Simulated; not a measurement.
# CdTe: a line through an energy map

One line of a two-coordinate grid on CdTe (P3_121, No. 152; 6 atoms in the cell): strain +e along x and -e along y is varied, at engineering shear strain xy = 0.0 %.

Method: DFT PBEsol, scalar-relativistic, plane waves, PAW.

**1. Starting point**

Symmetry: P3_121, No. 152, trigonal system. Conventional cell: a = 4.523 Å, b = 4.523 Å, c = 10.267 Å, α = 90.00°, β = 90.00°, γ = 120.00°. Around Cd (site symmetry 2) lie 4 Te at 2.83 to 2.84 Å. Te (site symmetry 2) has 4 Cd at 2.83 to 2.84 Å as nearest neighbours.

Structure file:

```
CELL_PARAMETERS angstrom
4.52260 0.00000 0.00000
-2.26130 3.91669 0.00000
0.00000 0.00000 10.26720
ATOMIC_POSITIONS crystal
Cd 0.00000 0.49414 0.66667
Cd 0.50586 0.50586 0.00000
Cd 0.49414 0.00000 0.33333
Te 0.00000 0.49712 0.16667
Te 0.50288 0.50288 0.50000
Te 0.49712 0.00000 0.83333
```

It goes back to an entry of the Materials Project, which need not be the stable form.

This cell was relaxed beforehand with the same method: volume 30.31 Å³/atom, gap on the mesh 0.10 eV.

**2. Plan of the line**

The energy is mapped over two homogeneous strains (x along [1 0 0], y along [1 2 0], z along [0 0 1] of the conventional cell).

The axes are (1) engineering shear strain xy: 7 values from −8.0 %; (2) strain +e along x and -e along y: 7 values from −11.0 %.

Nothing else is relaxed (fractional coordinates fixed). Energies count from the relaxed crystal. Points are written as (first, second).

**3. Point (0.0 %, −11.0 %)**

The input, input.yaml:

```yaml
crystal:
  lattice:
    - [4.0251136208, 0.0, 0.0]
    - [-2.0125568104, 4.3475215957, 0.0]
    - [0.0, 0.0, 10.2671964247]
  atoms:
    - { symbol: Cd, position: [0.0, 0.494140096, 0.6666666667] }
    - { symbol: Cd, position: [0.505859904, 0.505859904, 0.0] }
    - { symbol: Cd, position: [0.494140096, 0.0, 0.3333333333] }
    - { symbol: Te, position: [0.0, 0.4971164622, 0.1666666667] }
    - { symbol: Te, position: [0.5028835378, 0.5028835378, 0.5] }
    - { symbol: Te, position: [0.4971164622, 0.0, 0.8333333333] }
basis:
  ecutwfc: 420
kpoints:
  mp_grid: { grid: [9, 9, 4] }
hamiltonian:
  xc: pbesol
  pseudopotentials: { kind: paw, paw: { folder: soft_1 } }
scf:
  occupations: { method: gaussian, width: 0.03 }
output:
  forces: true
  stress: true
  eigenvalues: true
```

Command:

```sh
dft run input.yaml --threads 4 --pin off --max-ram 8192MiB --backend cpu --events-out ev --progress --plain --runs-dir out
```

What it wrote, cut to the lines that bear on the results:

```text
Warning: <dir> the record states the generating functional pbe (its physics header spells it `PBE`), which answers neither for hamiltonian.xc's functional nor for the pbesol family's — results may be inconsistent (PPs are generated against a specific XC)
[...]
Warning: RAYON_NUM_THREADS=4 ignored (pool sized by the plan → 4); use --threads N
[...]
Pseudopotentials: kind: paw
Pseudopotential: Cd, paw, valence charge 20, recommended cutoff 420 eV (normal), <dir>
Pseudopotential: Te, paw, valence charge 16, recommended cutoff 420 eV (normal), <dir>
Functional definition: PBEsol
[...]
Crystal: 6 atoms, lattice volume = 179.668 Å³
Basis set: ecut = 420 eV, 3491 PW (Γ), exchange–correlation on 54×72×144 points (8 copies of the dense FFT grid, shifted against one another)
Bands: 65, of which v1, the nominal top of the filled ones, is band 54 counted from 1 (53 counted from 0)
Symmetry: 2 space group operations
Space group: C2 (ITA 5), of the structure as read, at distance tolerance 5.6e-5 Å
k-points: 95 of 324 (time reversal used)
[...]
SCF iter   1: F=—  HF=-45258.318134 eV  |F-HF|=—  |Δ(HF+E_count)|=         —  Δρ=2.11e-2  dr2=6.90e-1  ethr=3.10e-3  ⟨swp⟩=8.0  Hψ=24867  notcnv=0  defer=16
[...]
SCF iter   9: F=-45258.157166 eV  HF=-45258.157166 eV  |F-HF|=2.34e-8  |Δ(HF+E_count)|=   5.20e-8  Δρ=3.56e-6  dr2=3.88e-8  ethr=9.26e-11  ⟨swp⟩=13.6  Hψ=29050  notcnv=0
[...]
SCF converged after 9 iterations
Free energy (F): -45258.157166 eV
[...]
E sigma→0 (E₀):  -45258.157082 eV
Entropy (-TS):   -0.000167 eV (-0.028 meV/atom)
Fermi energy:    9.698341 eV
[...]
--- Forces (eV/Å), atoms counted from 1 ---
  atom   1  Cd    -0.02642627    -0.02160130     1.51490130
  atom   2  Cd    -0.02642627     0.02160130    -1.51490130
  atom   3  Cd    -0.00907442     0.00000000     0.00000000
  atom   4  Te     0.03269634    -0.00374126     1.37569098
  atom   5  Te     0.03269634     0.00374126    -1.37569098
  atom   6  Te    -0.00346638     0.00000000     0.00000000
[...]
--- Stress (GPa, compression-positive) ---
        9.126343       0.000000       0.000000
        0.000000      -5.416323      -0.113890
        0.000000      -0.113890       2.294564
  P = ⅓ Tr σ = 2.0015 GPa (20.015 kbar)
--- Band table (eV; the first three rows and the last of 95) ---
[...]
```

Run time: 26 s. Hardware: 4 threads of Arm Neoverse V1, shared host; peak memory 1 GiB.

Energy on the map's scale: 142 meV/atom.

**4. The run at (0.0 %, −7.3 %)**

Changes to input.yaml since step 3:

```diff
@@ -2,4 +2,4 @@
   lattice:
-    - [4.0251136208, 0.0, 0.0]
-    - [-2.0125568104, 4.3475215957, 0.0]
+    - [4.1910930252, 0.0, 0.0]
+    - [-2.0955465126, 4.203779215, 0.0]
     - [0.0, 0.0, 10.2671964247]
```

Command:

```sh
dft run input.yaml --threads 4 --pin off --max-ram 8192MiB --backend cpu --events-out ev --progress --plain --runs-dir out
```

What it wrote, cut to the lines that bear on the results:

```text
Warning: <dir> the record states the generating functional pbe (its physics header spells it `PBE`), which answers neither for hamiltonian.xc's functional nor for the pbesol family's — results may be inconsistent (PPs are generated against a specific XC)
[...]
Warning: RAYON_NUM_THREADS=4 ignored (pool sized by the plan → 4); use --threads N
[...]
Pseudopotentials: kind: paw
Pseudopotential: Cd, paw, valence charge 20, recommended cutoff 420 eV (normal), <dir>
Pseudopotential: Te, paw, valence charge 16, recommended cutoff 420 eV (normal), <dir>
Functional definition: PBEsol
[...]
Crystal: 6 atoms, lattice volume = 180.892 Å³
Basis set: ecut = 420 eV, 3511 PW (Γ), exchange–correlation on 60×64×144 points (8 copies of the dense FFT grid, shifted against one another)
Bands: 65, of which v1, the nominal top of the filled ones, is band 54 counted from 1 (53 counted from 0)
Symmetry: 2 space group operations
Space group: C2 (ITA 5), of the structure as read, at distance tolerance 5.7e-5 Å
k-points: 95 of 324 (time reversal used)
[...]
SCF iter   1: F=—  HF=-45258.796578 eV  |F-HF|=—  |Δ(HF+E_count)|=         —  Δρ=2.09e-2  dr2=6.23e-1  ethr=3.10e-3  ⟨swp⟩=8.1  Hψ=24810  notcnv=0  defer=21
[...]
SCF iter   9: F=-45258.652558 eV  HF=-45258.652558 eV  |F-HF|=2.72e-8  |Δ(HF+E_count)|=   4.76e-8  Δρ=3.36e-6  dr2=3.47e-8  ethr=9.26e-11  ⟨swp⟩=12.8  Hψ=27832  notcnv=0
[...]
SCF converged after 9 iterations
Free energy (F): -45258.652558 eV
[...]
E sigma→0 (E₀):  -45258.652467 eV
Entropy (-TS):   -0.000181 eV (-0.030 meV/atom)
Fermi energy:    9.211153 eV
[...]
--- Forces (eV/Å), atoms counted from 1 ---
  atom   1  Cd    -0.01661706    -0.00826706     0.89607362
  atom   2  Cd    -0.01661706     0.00826706    -0.89607362
  atom   3  Cd    -0.00754454     0.00000000    -0.00000000
  atom   4  Te     0.02215692     0.00413274     0.81130142
  atom   5  Te     0.02215692    -0.00413274    -0.81130142
  atom   6  Te    -0.00353573     0.00000000    -0.00000000
[...]
--- Stress (GPa, compression-positive) ---
        5.234653       0.000000      -0.000000
        0.000000      -3.671473      -0.079244
       -0.000000      -0.079244       0.969223
  P = ⅓ Tr σ = 0.8441 GPa (8.441 kbar)
--- Band table (eV; the first three rows and the last of 95) ---
[...]
```

Run time: 27 s. Hardware: 4 threads of Arm Neoverse V1, shared host; peak memory 1 GiB.

On the map this point reads 59 meV/atom.

**5. Point (0.0 %, −3.7 %)**

Changes to input.yaml since step 4:

```diff
@@ -2,4 +2,4 @@
   lattice:
-    - [4.1910930252, 0.0, 0.0]
-    - [-2.0955465126, 4.203779215, 0.0]
+    - [4.3566201696, 0.0, 0.0]
+    - [-2.1783100848, 4.0604285029, 0.0]
     - [0.0, 0.0, 10.2671964247]
```

Command:

```sh
dft run input.yaml --threads 4 --pin off --max-ram 8192MiB --backend cpu --events-out ev --progress --plain --runs-dir out
```

What it wrote, cut to the lines that bear on the results:

```text
Warning: <dir> the record states the generating functional pbe (its physics header spells it `PBE`), which answers neither for hamiltonian.xc's functional nor for the pbesol family's — results may be inconsistent (PPs are generated against a specific XC)
[...]
Warning: RAYON_NUM_THREADS=4 ignored (pool sized by the plan → 4); use --threads N
[...]
Pseudopotentials: kind: paw
Pseudopotential: Cd, paw, valence charge 20, recommended cutoff 420 eV (normal), <dir>
Pseudopotential: Te, paw, valence charge 16, recommended cutoff 420 eV (normal), <dir>
Functional definition: PBEsol
[...]
Crystal: 6 atoms, lattice volume = 181.624 Å³
Basis set: ecut = 420 eV, 3565 PW (Γ), exchange–correlation on 60×64×144 points (8 copies of the dense FFT grid, shifted against one another)
Bands: 65, of which v1, the nominal top of the filled ones, is band 54 counted from 1 (53 counted from 0)
Symmetry: 2 space group operations
Space group: C2 (ITA 5), of the structure as read, at distance tolerance 5.7e-5 Å
k-points: 95 of 324 (time reversal used)
[...]
SCF iter   1: F=—  HF=-45259.056098 eV  |F-HF|=—  |Δ(HF+E_count)|=         —  Δρ=2.09e-2  dr2=5.78e-1  ethr=3.10e-3  ⟨swp⟩=7.9  Hψ=24618  notcnv=0  defer=29
[...]
SCF iter  10: F=-45258.923160 eV  HF=-45258.923160 eV  |F-HF|=3.42e-10  |Δ(HF+E_count)|=   1.34e-7  Δρ=6.27e-6  dr2=8.83e-8  ethr=9.26e-11  ⟨swp⟩=10.5  Hψ=30573  notcnv=0
[...]
SCF converged after 10 iterations
Free energy (F): -45258.923160 eV
[...]
E sigma→0 (E₀):  -45258.923138 eV
Entropy (-TS):   -0.000044 eV (-0.007 meV/atom)
Fermi energy:    9.142273 eV
[...]
--- Forces (eV/Å), atoms counted from 1 ---
  atom   1  Cd    -0.00788785    -0.00093251     0.40353670
  atom   2  Cd    -0.00788785     0.00093251    -0.40353670
  atom   3  Cd    -0.00429823     0.00000000     0.00000000
  atom   4  Te     0.01136611     0.00491034     0.36496281
  atom   5  Te     0.01136611    -0.00491034    -0.36496281
  atom   6  Te    -0.00265781     0.00000000     0.00000000
[...]
--- Stress (GPa, compression-positive) ---
        2.237682       0.000000       0.000000
        0.000000      -1.873787      -0.042794
        0.000000      -0.042794       0.220534
  P = ⅓ Tr σ = 0.1948 GPa (1.948 kbar)
--- Band table (eV; the first three rows and the last of 95) ---
[...]
```

Wall time 28 s (4 threads of Arm Neoverse V1, shared host); peak memory 1 GiB.

Energy on the map's scale: 14 meV/atom.

**6. Point (0.0 %, 3.7 %)**

Changes to input.yaml since step 5:

```diff
@@ -2,4 +2,4 @@
   lattice:
-    - [4.3566201696, 0.0, 0.0]
-    - [-2.1783100848, 4.0604285029, 0.0]
+    - [4.6885789783, 0.0, 0.0]
+    - [-2.3442894892, 3.7729437415, 0.0]
     - [0.0, 0.0, 10.2671964247]
```

Command:

```sh
dft run input.yaml --threads 4 --pin off --max-ram 8192MiB --backend cpu --events-out ev --progress --plain --runs-dir out
```

What it wrote, cut to the lines that bear on the results:

```text
Warning: <dir> the record states the generating functional pbe (its physics header spells it `PBE`), which answers neither for hamiltonian.xc's functional nor for the pbesol family's — results may be inconsistent (PPs are generated against a specific XC)
[...]
Warning: RAYON_NUM_THREADS=4 ignored (pool sized by the plan → 4); use --threads N
[...]
Pseudopotentials: kind: paw
Pseudopotential: Cd, paw, valence charge 20, recommended cutoff 420 eV (normal), <dir>
Pseudopotential: Te, paw, valence charge 16, recommended cutoff 420 eV (normal), <dir>
Functional definition: PBEsol
[...]
Crystal: 6 atoms, lattice volume = 181.624 Å³
Basis set: ecut = 420 eV, 3569 PW (Γ), exchange–correlation on 64×60×144 points (8 copies of the dense FFT grid, shifted against one another)
Bands: 65, of which v1, the nominal top of the filled ones, is band 54 counted from 1 (53 counted from 0)
Symmetry: 2 space group operations
Space group: C2 (ITA 5), of the structure as read, at distance tolerance 5.7e-5 Å
k-points: 95 of 324 (time reversal used)
[...]
SCF iter   1: F=—  HF=-45259.066081 eV  |F-HF|=—  |Δ(HF+E_count)|=         —  Δρ=2.09e-2  dr2=5.77e-1  ethr=3.10e-3  ⟨swp⟩=7.9  Hψ=24574  notcnv=0  defer=19
[...]
SCF iter   8: F=-45258.933460 eV  HF=-45258.933460 eV  |F-HF|=3.25e-8  |Δ(HF+E_count)|=   1.14e-8  Δρ=5.78e-6  dr2=9.44e-8  ethr=9.26e-11  ⟨swp⟩=10.9  Hψ=30858  notcnv=0
[...]
SCF converged after 8 iterations
Free energy (F): -45258.933460 eV
[...]
E sigma→0 (E₀):  -45258.933441 eV
Entropy (-TS):   -0.000037 eV (-0.006 meV/atom)
Fermi energy:    9.148509 eV
[...]
--- Forces (eV/Å), atoms counted from 1 ---
  atom   1  Cd     0.00452046    -0.00171178    -0.33353833
  atom   2  Cd     0.00452046     0.00171178     0.33353833
  atom   3  Cd     0.01013810     0.00000000     0.00000000
  atom   4  Te    -0.01129944    -0.01132554    -0.30940692
  atom   5  Te    -0.01129944     0.01132554     0.30940692
  atom   6  Te     0.00341966     0.00000000     0.00000000
[...]
--- Stress (GPa, compression-positive) ---
       -1.519710      -0.000000      -0.000000
       -0.000000       1.849034       0.051839
       -0.000000       0.051839       0.198845
  P = ⅓ Tr σ = 0.1761 GPa (1.761 kbar)
--- Band table (eV; the first three rows and the last of 95) ---
[...]
```

Run time: 25 s. Hardware: 4 threads of Arm Neoverse V1, shared host; peak memory 1 GiB.

Energy on the map's scale: 12 meV/atom.

**7. The run at (0.0 %, 7.3 %)**

Changes to input.yaml since step 6:

```diff
@@ -2,4 +2,4 @@
   lattice:
-    - [4.6885789783, 0.0, 0.0]
-    - [-2.3442894892, 3.7729437415, 0.0]
+    - [4.8541061228, 0.0, 0.0]
+    - [-2.4270530614, 3.6295930295, 0.0]
     - [0.0, 0.0, 10.2671964247]
```

Command:

```sh
dft run input.yaml --threads 4 --pin off --max-ram 8192MiB --backend cpu --events-out ev --progress --plain --runs-dir out
```

What it wrote, cut to the lines that bear on the results:

```text
[...]
SCF converged after 9 iterations
Free energy (F): -45258.735438 eV
[...]
E sigma→0 (E₀):  -45258.735398 eV
Entropy (-TS):   -0.000080 eV (-0.013 meV/atom)
Fermi energy:    9.201432 eV
[...]
--- Forces (eV/Å), atoms counted from 1 ---
  atom   1  Cd     0.00716934    -0.00911194    -0.61762862
  atom   2  Cd     0.00716934     0.00911194     0.61762862
  atom   3  Cd     0.02296794     0.00000000     0.00000000
  atom   4  Te    -0.02356952    -0.02694240    -0.58387303
  atom   5  Te    -0.02356952     0.02694240     0.58387303
  atom   6  Te     0.00983280     0.00000000     0.00000000
[...]
--- Stress (GPa, compression-positive) ---
       -2.327456       0.000000       0.000000
        0.000000       3.606144       0.112997
        0.000000       0.112997       0.779998
  P = ⅓ Tr σ = 0.6862 GPa (6.862 kbar)
--- Band table (eV; the first three rows and the last of 95) ---
[...]
```

It took 27 s on 4 threads of Arm Neoverse V1, shared host; peak memory 1 GiB.

That is 45 meV/atom from the zero.

**8. Grid point (0.0 %, 11.0 %)**

Changes to input.yaml since step 7:

```diff
@@ -2,4 +2,4 @@
   lattice:
-    - [4.8541061228, 0.0, 0.0]
-    - [-2.4270530614, 3.6295930295, 0.0]
+    - [5.0200855271, 0.0, 0.0]
+    - [-2.5100427636, 3.4858506488, 0.0]
     - [0.0, 0.0, 10.2671964247]
```

Command:

```sh
dft run input.yaml --threads 4 --pin off --max-ram 8192MiB --backend cpu --events-out ev --progress --plain --runs-dir out
```

What it wrote, cut to the lines that bear on the results:

```text
[...]
SCF converged after 9 iterations
Free energy (F): -45258.442127 eV
[...]
E sigma→0 (E₀):  -45258.442060 eV
Entropy (-TS):   -0.000135 eV (-0.022 meV/atom)
Fermi energy:    9.386012 eV
[...]
--- Forces (eV/Å), atoms counted from 1 ---
  atom   1  Cd     0.00696997    -0.02058833    -0.86724197
  atom   2  Cd     0.00696997     0.02058833     0.86724197
  atom   3  Cd     0.04072461     0.00000000     0.00000000
  atom   4  Te    -0.03689775    -0.04687119    -0.84144714
  atom   5  Te    -0.03689775     0.04687119     0.84144714
  atom   6  Te     0.01913144     0.00000000     0.00000000
[...]
--- Stress (GPa, compression-positive) ---
       -2.430198      -0.000000      -0.000000
       -0.000000       5.186093       0.183496
       -0.000000       0.183496       1.660038
  P = ⅓ Tr σ = 1.4720 GPa (14.720 kbar)
--- Band table (eV; the first three rows and the last of 95) ---
[...]
```

It took 28 s on 4 threads of Arm Neoverse V1, shared host; peak memory 1 GiB.

Energy on the map's scale: 94 meV/atom.

**9. Changed: mp_grid.shift [0.5, 0.5, 0.5], ecutwfc left out**

Changes to input.yaml since step 8:

```diff
@@ -12,6 +12,4 @@
     - { symbol: Te, position: [0.4971164622, 0.0, 0.8333333333] }
-basis:
-  ecutwfc: 420
 kpoints:
-  mp_grid: { grid: [9, 9, 4] }
+  mp_grid: { grid: [9, 9, 4], shift: [0.5, 0.5, 0.5] }
 hamiltonian:
@@ -23,3 +21,3 @@
   forces: true
+  eigenvalues: true
   stress: true
-  eigenvalues: true
```

Command:

```sh
dft run input.yaml --threads 4 --pin off --max-ram 8192MiB --backend cpu --events-out ev --progress --plain --runs-dir out
```

What it wrote, cut to the lines that bear on the results:

```text
Warning: <dir> the record states the generating functional pbe (its physics header spells it `PBE`), which answers neither for hamiltonian.xc's functional nor for the pbesol family's — results may be inconsistent (PPs are generated against a specific XC)
[...]
Warning: crystal.symmetry: narrowed to the stabiliser of the k-point mesh — unitary ops 2 → 1; excluded 1 operation that carries a point of the 9×9×4 mesh (shift [0.5, 0.5, 0.5]) off the mesh (the run samples exactly the mesh kpoints.mp_grid names, as under crystal.symmetry.detect: false, [...]
Warning: RAYON_NUM_THREADS=4 ignored (pool sized by the plan → 4); use --threads N
[...]
Pseudopotentials: kind: paw
Pseudopotential: Cd, paw, valence charge 20, recommended cutoff 420 eV (normal), <dir>
Pseudopotential: Te, paw, valence charge 16, recommended cutoff 420 eV (normal), <dir>
Functional definition: PBEsol
[...]
Crystal: 6 atoms, lattice volume = 179.668 Å³
Basis set: ecut = 420 eV, 3521 PW (Γ), exchange–correlation on 72×60×144 points (8 copies of the dense FFT grid, shifted against one another)
Bands: 65, of which v1, the nominal top of the filled ones, is band 54 counted from 1 (53 counted from 0)
Symmetry: 1 space group operations
k-points: 162 of 324 (time reversal used)
[...]
SCF iter   1: F=—  HF=-45258.599935 eV  |F-HF|=—  |Δ(HF+E_count)|=         —  Δρ=2.10e-2  dr2=6.80e-1  ethr=3.10e-3  ⟨swp⟩=7.7  Hψ=41407  notcnv=0  defer=60
[...]
SCF iter   9: F=-45258.444013 eV  HF=-45258.444013 eV  |F-HF|=2.76e-8  |Δ(HF+E_count)|=   4.38e-8  Δρ=3.77e-6  dr2=4.56e-8  ethr=9.26e-11  ⟨swp⟩=12.9  Hψ=45965  notcnv=0
[...]
SCF converged after 9 iterations
Free energy (F): -45258.444013 eV
[...]
E sigma→0 (E₀):  -45258.444013 eV
Fermi energy:    9.615647 eV
[...]
--- Forces (eV/Å), atoms counted from 1 ---
  atom   1  Cd     0.00699586    -0.02058518    -0.86745769
  atom   2  Cd     0.00701669     0.02058571     0.86720144
  atom   3  Cd     0.04062180    -0.00007549    -0.00046842
  atom   4  Te    -0.03689241    -0.04681946    -0.84052123
  atom   5  Te    -0.03683356     0.04688522     0.84208474
  atom   6  Te     0.01909224     0.00000923    -0.00083889
[...]
--- Stress (GPa, compression-positive) ---
       -2.440967       0.004573       0.000234
        0.004573       5.188596       0.183577
        0.000234       0.183577       1.641079
  P = ⅓ Tr σ = 1.4629 GPa (14.629 kbar)
--- Band table (eV; the first three rows and the last of 162) ---
[...]
```

It took 46 s on 4 threads of Arm Neoverse V1, shared host; peak memory 1.4 GiB.

```
    run     ending  energy change  pressure (GPa)  gap (eV)  force (eV/Å)  cycles  time
 step 8  converged              0             1.5      0.00          0.87       9  28 s
variant  converged  -0.3 meV/atom             1.5      0.56          0.87       9  46 s
```

Changing the k-point mesh moves the energy by -0.3 meV/atom, and a gap of 0.56 eV opens on the mesh. Sampling errors of the energy have no fixed sign. A gap read on a mesh depends on which points the mesh holds, and a coarse mesh shifts the density too. Cost: 46 s against 28 s.

**10. Results**

| strain +e along x and -e along y (%) | step | energy (meV/atom) | slope (meV/atom per %) | pressure (GPa) | band gap on the k-mesh (eV) | largest force on an atom (eV/Å) |
| --- | --- | --- | --- | --- | --- | --- |
| −11.0 | 3 | 142 | −28.3 | 2.00 | 0.000 | 1.51 |
| −7.3 | 4 | 59 | −17.1 | 0.84 | 0.000 | 0.90 |
| −3.7 | 5 | 14 | −7.8 | 0.20 | 0.056 | 0.40 |
| 0.0 | – | 0 | 0.0 | 0.00 | 0.096 | 0.00 |
| 3.7 | 6 | 12 | 6.4 | 0.18 | 0.061 | 0.33 |
| 7.3 | 7 | 45 | 11.4 | 0.69 | 0.000 | 0.62 |
| 11.0 | 8 | 94 | 15.0 | 1.47 | 0.000 | 0.87 |

Energies count from the relaxed crystal. Rows without a step come from runs not printed here or follow by symmetry. Slopes come from the forces (and the stress, where the cell changes), not from differences of energies.

```
                                                                              run                                            outcome
step 9, run with mp_grid.shift [0.5, 0.5, 0.5], ecutwfc left out (against step 8)  -0.3 meV/atom; a gap of 0.56 eV opens on the mesh
```

**Reading.** The lowest point of the line is at 0.0 %, 0 meV/atom from the zero. Energies and slopes round the minimum, fitted together, put the minimum at 0.00 %, with a curvature of about 1.9 meV/atom per %². Divided by the reference volume, that is a stiffness of about 100 GPa for this pattern of strain, with the ions clamped. The well is lopsided: two grid steps out, the energy rises by 59 meV/atom towards smaller values and 45 meV/atom towards larger ones. The highest point computed, at −11.0 %, lies 142 meV/atom above the lowest. The gap on the mesh reads zero on part of the line; semilocal functionals close small gaps early. This is one cut through a surface in two coordinates; it holds the lowest point sampled, which need not be a minimum. With the other coordinates free, the energies away from the reference would be the same or lower. The gap on the mesh closes on part of the grid. These runs have no spin-orbit coupling; with Te it would split and shift bands.
